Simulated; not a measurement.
# SiS2 (P1): convergence with wavefunction cutoff

Aim: find how far wavefunction cutoff must go before the results for SiS2 settle, at PBE. This setting moves, with any that are tied to it; all else stays.

All numbers are computed with an electronic-structure code; they aren't measurements. Logs are shortened: lines on timing, memory, paths and dates and some standing lists are left out, and cuts for length are marked.

## (1) The cell of the first run

The typed cell holds 6 atoms: a = 6.182 Å, b = 6.182 Å, c = 6.182 Å, α = 126.51°, β = 78.94°, γ = 126.64°.

The cell isn't the ideal one: atoms moved at random, drawn with an rms of 0.05 Å.

## (2) With wavefunction cutoff 200 eV

The input, input.yaml:

```yaml
crystal:
  lattice:
    - [-2.782, 4.7725, 2.776]
    - [2.782, -4.7725, 2.776]
    - [2.782, 4.7725, -2.776]
  atoms:
    - { symbol: S, position: [0.37612, 0.70996, 0.093592] }
    - { symbol: S, position: [0.619241, 0.295641, 0.912419] }
    - { symbol: S, position: [0.879963, 0.794999, 0.671319] }
    - { symbol: S, position: [0.121497, 0.202064, 0.32015] }
    - { symbol: Si, position: [0.25765, 0.251334, 0.005346] }
    - { symbol: Si, position: [0.756183, 0.758069, 0.003903] }
hamiltonian:
  xc: pbe
  pseudopotentials: { kind: paw }
kpoints:
  mp_grid: { grid: [4, 5, 4] }
scf:
  occupations: { method: methfessel_paxton, width: 0.05 }
output:
  forces: true
  stress: true
  eigenvalues: true
basis:
  ecutwfc: "200 eV"
```

Potentials or basis: built-in PAW.

The run is started by

```console
$ dft run input.yaml --threads 2 --pin off --max-ram 5632MiB --backend cpu --events-out ev --progress --plain --runs-dir out
```

Wall time 2.3 s (2 threads of Arm Neoverse V2, shared host); peak memory 0.33 GiB.

What came out:

| Property | Result |
| --- | --- |
| Free energy | -4882.1922 eV |
| Pressure | 3.2 GPa |
| Largest force | 1.577 eV/Å |
| Band gap on the k mesh | 2.90 eV, indirect (least direct gap 3.11 eV) |

## (3) With wavefunction cutoff 250 eV

Edit input.yaml of step 2 so:

```diff
@@ -24,2 +24,2 @@
 basis:
-  ecutwfc: "200 eV"
+  ecutwfc: "250 eV"
```

Potentials or basis: built-in PAW.

The run is started by

```console
$ dft run input.yaml --threads 2 --pin off --max-ram 5632MiB --backend cpu --events-out ev --progress --plain --runs-dir out
```

Wall time 2.8 s (2 threads of Arm Neoverse V2, shared host); peak memory 0.3 GiB.

Results:

- Free energy: -4883.3155 eV
- Pressure: 2.5 GPa
- Largest force: 1.410 eV/Å
- Band gap on the k mesh: 2.88 eV, indirect (least direct gap 3.09 eV)

## (4) With wavefunction cutoff 300 eV

Edit input.yaml of step 3 so:

```diff
@@ -24,2 +24,2 @@
 basis:
-  ecutwfc: "250 eV"
+  ecutwfc: "300 eV"
```

The run is started by

```console
$ dft run input.yaml --threads 2 --pin off --max-ram 5632MiB --backend cpu --events-out ev --progress --plain --runs-dir out
```

It took 3.6 s on 2 threads of Arm Neoverse V2, shared host; peak memory 0.33 GiB.

What came out:

* Free energy: -4883.6251 eV
* Pressure: 2.4 GPa
* Largest force: 1.388 eV/Å
* Band gap on the k mesh: 2.87 eV, indirect (least direct gap 3.08 eV)

## (5) With wavefunction cutoff 350 eV

Edit input.yaml of step 4 so:

```diff
@@ -24,2 +24,2 @@
 basis:
-  ecutwfc: "300 eV"
+  ecutwfc: "350 eV"
```

The run is started by

```console
$ dft run input.yaml --threads 2 --pin off --max-ram 5632MiB --backend cpu --events-out ev --progress --plain --runs-dir out
```

It took 4.5 s on 2 threads of Arm Neoverse V2, shared host; peak memory 0.36 GiB.

Results:

```
Free energy            : -4883.7008 eV
Pressure               : 2.4 GPa
Largest force          : 1.389 eV/Å
Band gap on the k mesh : 2.87 eV, indirect (least direct gap 3.08 eV)
```

## (6) With wavefunction cutoff 400 eV

Edit input.yaml of step 5 so:

```diff
@@ -24,2 +24,2 @@
 basis:
-  ecutwfc: "350 eV"
+  ecutwfc: "400 eV"
```

Potentials or basis: built-in PAW.

The run is started by

```console
$ dft run input.yaml --threads 2 --pin off --max-ram 5632MiB --backend cpu --events-out ev --progress --plain --runs-dir out
```

It took 4.5 s on 2 threads of Arm Neoverse V2, shared host; peak memory 0.4 GiB.

It converged, with:

| Item | Value |
| --- | --- |
| Free energy | -4883.7144 eV |
| Pressure | 2.4 GPa |
| Largest force | 1.390 eV/Å |
| Band gap on the k mesh | 2.87 eV, indirect (least direct gap 3.08 eV) |

## (7) With wavefunction cutoff 450 eV

Edit input.yaml of step 6 so:

```diff
@@ -24,2 +24,2 @@
 basis:
-  ecutwfc: "400 eV"
+  ecutwfc: "450 eV"
```

The run is started by

```console
$ dft run input.yaml --threads 2 --pin off --max-ram 5632MiB --backend cpu --events-out ev --progress --plain --runs-dir out
```

Wall time 5.5 s (2 threads of Arm Neoverse V2, shared host); peak memory 0.42 GiB.

Results (log left out):

| Quantity | Value |
| --- | --- |
| Free energy | -4883.7160 eV |
| Pressure | 2.4 GPa |
| Largest force | 1.390 eV/Å |
| Band gap on the k mesh | 2.87 eV, indirect (least direct gap 3.08 eV) |

## (8) With wavefunction cutoff 500 eV

Edit input.yaml of step 7 so:

```diff
@@ -24,2 +24,2 @@
 basis:
-  ecutwfc: "450 eV"
+  ecutwfc: "500 eV"
```

The run is started by

```console
$ dft run input.yaml --threads 2 --pin off --max-ram 5632MiB --backend cpu --events-out ev --progress --plain --runs-dir out
```

Run time: 6.3 s. Hardware: 2 threads of Arm Neoverse V2, shared host; peak memory 0.45 GiB.

Results (log left out):

- Free energy: -4883.7164 eV
- Pressure: 2.4 GPa
- Largest force: 1.390 eV/Å
- Band gap on the k mesh: 2.87 eV, indirect (least direct gap 3.08 eV)

## (9) With wavefunction cutoff 600 eV

Edit input.yaml of step 8 so:

```diff
@@ -24,2 +24,2 @@
 basis:
-  ecutwfc: "500 eV"
+  ecutwfc: "600 eV"
```

Potentials or basis: built-in PAW.

The run is started by

```console
$ dft run input.yaml --threads 2 --pin off --max-ram 5632MiB --backend cpu --events-out ev --progress --plain --runs-dir out
```

Wall time 7.8 s (2 threads of Arm Neoverse V2, shared host); peak memory 0.51 GiB.

The run converged. Its results:

```yaml
Free_energy: -4883.7169 eV
Pressure: 2.4 GPa
Largest_force: 1.390 eV/Å
Band_gap_on_the_k_mesh: 2.87 eV, indirect (least direct gap 3.08 eV)
```

## (10) With wavefunction cutoff 800 eV

Edit input.yaml of step 9 so:

```diff
@@ -24,2 +24,2 @@
 basis:
-  ecutwfc: "600 eV"
+  ecutwfc: "800 eV"
```

Potentials or basis: built-in PAW.

The run is started by

```console
$ dft run input.yaml --threads 2 --pin off --max-ram 5632MiB --backend cpu --events-out ev --progress --plain --runs-dir out
```

What it wrote:

```text
Warning: RAYON_NUM_THREADS=2 ignored (pool sized by the plan → 2); use --threads N
Engine: dft, aarch64-unknown-linux-gnu
Pseudopotentials: kind: paw
Pseudopotential: S, paw, valence charge 6, recommended cutoff 420 eV (normal), S.paw
Pseudopotential: Si, paw, valence charge 4, recommended cutoff 420 eV (normal), Si.paw
Functional definition: PBE
  parameter kappa = 0.804
  parameter beta = 0.06672455060314922
  exchange = pbe_x(kappa = kappa, mu = beta*pi^2/3)
  correlation = pbe_c(beta = beta)
Crystal: 6 atoms, lattice volume = 147.429 Å³
Basis set: ecut = 800 eV, 7563 PW (Γ), exchange–correlation on 120×120×120 points (8 copies of the dense FFT grid, shifted against one another)
Bands: 22, of which v1, the nominal top of the filled ones, is band 16 counted from 1 (15 counted from 0)
Symmetry: 1 space group operations
Space group: P1 (ITA 1), of the structure as read, at distance tolerance 5.3e-5 Å
k-points: 42 of 80 (time reversal used)
Non-local potential: S, projectors of the file, l = 0: 2, l = 1: 2, l = 2: 2
Non-local potential: Si, projectors of the file, l = 0: 2, l = 1: 2, l = 2: 2
PAW form: soft (Blöchl's): semilocal exchange-correlation on the pseudo side does not see the compensation charge
PAW one-centre angular grid: S, 110 points (default); XC on 64 Gauss nodes
PAW one-centre angular grid: Si, 110 points (default); XC on 64 Gauss nodes
Initial density: superposition of atomic densities (neutral atoms: chi_scale 0, normalization atom), corrected by the library's trained network
Initial wavefunctions: pseudopotential atomic-orbital guess
Functional: x = pbe(κ = 0.804, μ = 0.2195149727645171), c = pbe(β = 0.06672455060314922)
SCF iter   1: F=—  HF=-4883.719367 eV  |F-HF|=—  |Δ(HF+E_count)|=         —  Δρ=1.19e-3  dr2=1.12e-3  ethr=1.77e-3  ⟨swp⟩=7.9  Hψ=5871  notcnv=0
preconditioner: auto → Resta (q_TF=auto, 2.115 Å⁻¹)  ε∞=3.9  [insulator: Δε(μ)=2.862 eV  Ē_g=10.221 eV  σ=0.050 eV  W_gap=1.00  n_scr=22 (ndim 8)  ℏωp=17.3 eV  f_vac=0.013  D(μ)=0.00/eV (n_scr^D=0)  ε∞_Penn≈3.9]
SCF iter   2: F=—  HF=-4883.716273 eV  |F-HF|=—  |Δ(HF+E_count)|=   3.09e-3  S|Δr|=    0.00e0  Δρ=6.89e-4  dr2=5.01e-4  ethr=3.50e-6  ⟨swp⟩=2.4  Hψ=1948  notcnv=0
SCF iter   3: F=—  HF=-4883.717000 eV  |F-HF|=—  |Δ(HF+E_count)|=   7.26e-4  S|Δr|=    0.00e0  Δρ=2.29e-4  dr2=6.27e-5  ethr=1.57e-6  ⟨swp⟩=2.0  Hψ=1340  notcnv=0
automatic band count: iteration 3 solves 21 bands in place of 22: the levels show a gap, and the empty bands left out lie too high to hold charge; the band table lists the bands solved (type scf.n_extra_bands for more)
SCF iter   4: F=—  HF=-4883.717097 eV  |F-HF|=—  |Δ(HF+E_count)|=   9.70e-5  S|Δr|=    0.00e0  Δρ=7.20e-5  dr2=1.28e-5  ethr=1.96e-7  ⟨swp⟩=2.5  Hψ=1574  notcnv=0
SCF iter   5: F=—  HF=-4883.717105 eV  |F-HF|=—  |Δ(HF+E_count)|=   8.32e-6  S|Δr|=    0.00e0  Δρ=2.22e-5  dr2=1.95e-6  ethr=4.00e-8  ⟨swp⟩=2.0  Hψ=1321  notcnv=0
SCF iter   6: F=-4883.717105 eV  HF=-4883.717105 eV  |F-HF|=1.29e-8  |Δ(HF+E_count)|=   1.38e-7  S|Δr|=    0.00e0  Δρ=4.41e-6  dr2=6.15e-8  ethr=3.13e-10  ⟨swp⟩=7.8  Hψ=4697  notcnv=0
SCF 1 converged in 6 iterations: F = -4883.717105 eV  dr2 = 6.15e-8
SCF converged after 6 iterations
Stability not checked: this state was not tested for a lower state beside it, because cold or Methfessel-Paxton smearing, or corrected tetrahedra, fill the levels in a way that the test cannot read (fill_not_monotonic; see scf.lower_state_search)
Free energy (F): -4883.717105 eV
Harris-Foulkes:  -4883.717105 eV  (|F-HF|=1.29e-8)
Internal energy: -4883.717105 eV  (E = F + TS)
E sigma→0 (E₀):  -4883.717105 eV
Fermi energy:    4.345287 eV
Step filling:    the computed levels leave a gap of 2.8658 eV = 57.3 smearing widths at the electron count; against every level under it full and every level over it empty, smearing changes F+E_penalty+E_count by +0.00e0 meV and its σ→0 estimate by +0.00e0 meV
--- Per-component energies (eV) ---
  E_band       = -82.034949
  E_kinetic    = 514.603623
  E_local      = -844.160545  (includes V_loc(G=0)·N_el)
  E_nonlocal   = 164.147382
  E_hartree    = 276.754064
  E_xc         = -500.399612
  E_vxc        = -445.123702  (∫ρ·V_xc dr)
  E_paw        = -3426.926923  (= ΣΔE_a)
  E_vpaw       = -25.013507  (= ΣTr[D̂ρ^β])
  E_aug_tail   = 0.000002  (compensation charges beyond the density's cutoff)
  E_ewald      = -1067.735097
  E_smearing   = -0.000000  (= −TS)
  E_closure    = -0.000000  (closes the sum)
  Σ components = -4883.717105   (vs F -4883.717105, Δ=0.00e0)
--- Forces (eV/Å), atoms counted from 1 ---
  atom   1  S     -0.37570822     0.53515331     0.21920171
  atom   2  S     -0.50607743     0.53470098     0.34814407
  atom   3  S      0.15393595     0.33773502     0.06612663
  atom   4  S      0.95689357     0.94527896    -0.07102601
  atom   5  Si    -0.04406623    -1.38096784     0.15390259
  atom   6  Si    -0.18496846    -0.97185291    -0.71634882
  max |Σ_I F_I| component: 4.75e-5 eV/Å
--- Stress (GPa, compression-positive) ---
        2.531314       0.750787      -0.343680
        0.750787       2.301441      -0.011092
       -0.343681      -0.011092       2.224534
  P = ⅓ Tr σ = 2.3524 GPa (23.524 kbar)
--- Band table (eV; the first three rows and the last of 42) ---
  k-point 0: bands = ["-11.7308", "-9.6610", "-8.9642", "-8.8358", "-4.6579", "-3.0116", "-1.8441", "-1.0830", "-0.8294", "0.0070", "0.1226", "1.0554", "1.3231", "2.1574", "2.2779", "2.4596", "6.4420", "6.8767", "7.0204", "8.4011", "9.1115"]
  k-point 1: bands = ["-11.6657", "-9.6745", "-9.0763", "-8.8717", "-4.6748", "-2.8157", "-1.8564", "-0.9410", "-0.8632", "-0.0656", "0.3290", "1.1939", "1.3397", "1.4295", "2.1780", "2.7165", "7.0117", "7.0264", "7.4643", "7.9167", "8.5855"]
  k-point 2: bands = ["-11.5950", "-9.6884", "-9.1951", "-8.9047", "-4.6907", "-2.6138", "-1.7919", "-0.9905", "-0.6707", "-0.1552", "0.5452", "0.8114", "1.0424", "1.6540", "2.0141", "2.9114", "6.8760", "7.5304", "7.7305", "7.9178", "8.2971"]
  k-point 41: bands = ["-11.5524", "-9.7636", "-9.1732", "-8.9790", "-4.6556", "-2.5723", "-1.5912", "-0.8877", "-0.6778", "0.4842", "0.6818", "0.7939", "1.0258", "1.1756", "1.8403", "2.7072", "5.9852", "7.0367", "7.6131", "7.6501", "7.8677"]
```

Run time: 13 s. Hardware: 2 threads of Arm Neoverse V2, shared host; peak memory 0.67 GiB.

What came out:

```yaml
Free_energy: -4883.7171 eV
Pressure: 2.4 GPa
Largest_force: 1.390 eV/Å
Band_gap_on_the_k_mesh: 2.87 eV, indirect (least direct gap 3.08 eV)
```

## (11) Result

| wavefunction cutoff | energy less the tightest run, at zero smearing (meV/atom) | pressure (GPa) | largest force (eV/Å) | gap on the mesh (eV) | SCF cycles | CPU time (s) | peak memory (GiB) |
| --- | --- | --- | --- | --- | --- | --- | --- |
| 200 eV | 254.14 | 3.16 | 1.577 | 2.899 | 6 | 4.4 | 0.33 |
| 250 eV | 66.93 | 2.47 | 1.410 | 2.876 | 6 | 5.4 | 0.3 |
| 300 eV | 15.33 | 2.37 | 1.388 | 2.869 | 6 | 7.1 | 0.33 |
| 350 eV | 2.72 | 2.36 | 1.389 | 2.866 | 7 | 8.9 | 0.36 |
| 400 eV | 0.45 | 2.36 | 1.390 | 2.866 | 6 | 8.8 | 0.4 |
| 450 eV | 0.19 | 2.35 | 1.390 | 2.866 | 6 | 11 | 0.42 |
| 500 eV | 0.12 | 2.35 | 1.390 | 2.866 | 6 | 12 | 0.45 |
| 600 eV | 0.04 | 2.35 | 1.390 | 2.866 | 6 | 16 | 0.51 |
| 800 eV | 0.00 | 2.35 | 1.390 | 2.866 | 6 | 25 | 0.67 |

Against the tightest run, the energy stays within 1 meV/atom from 400 eV on; the pressure stays within 0.1 GPa from 300 eV on; the largest force stays within 0.005 eV/Å from 300 eV on; the gap on the mesh stays within 0.01 eV from 300 eV on. The tightest run that finished is the yardstick and may itself not be fully converged.

Caveats: odd divisions of the mesh miss points on the zone boundary, where band edges often lie, so the gap on the mesh can be too wide.
